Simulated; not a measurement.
A crystal relaxed with r2SCAN has space group P-3m1 (No. 164) and a = 3.866 Å, c = 4.268 Å.

| atom | site | x | y | z |
| --- | --- | --- | --- | --- |
| Lu | 1b | 0.0000 | 0.0000 | 0.5000 |
| Xx | 2d | 0.3333 | 0.6667 | 0.6095 |
| Xx | 1a | 0.0000 | 0.0000 | 0.0000 |

With r2SCAN the valence top lies at K and the conduction bottom at Γ, 7.26 eV higher; the smallest vertical gap, at Γ, is 7.43 eV. With HSE06 the valence top lies at K and the conduction bottom at Γ, 9.43 eV higher; the smallest vertical gap, at Γ, is 9.63 eV. Meshes: r2SCAN 12×12×6, HSE06 6×6×4. r2SCAN's ε∞ is 2.3 in all directions.

Question: Which element is Xx?
A. Br
B. I
C. F
D. H

Answer: C. Xx is F: LuF₃ (P-3m1) from a database of computed structures. Around Lu lie 8 F at 2.13–2.28 Å; around F lie 3 Lu at 2.28 Å; around F lie 2 Lu at 2.13 Å.

No spin polarisation and no zero-point or thermal motion.

Spin-orbit coupling is left out.

The meshes of the hybrids are coarse, so their gaps aren't converged to the digits shown.

Run times: 8 timed runs behind this (inputs of 4 atoms) needed 7 to 77 s of wall time each (median 40 s), on 2 threads of Arm Neoverse V2. The hosts were shared with other jobs. The program was a development build.
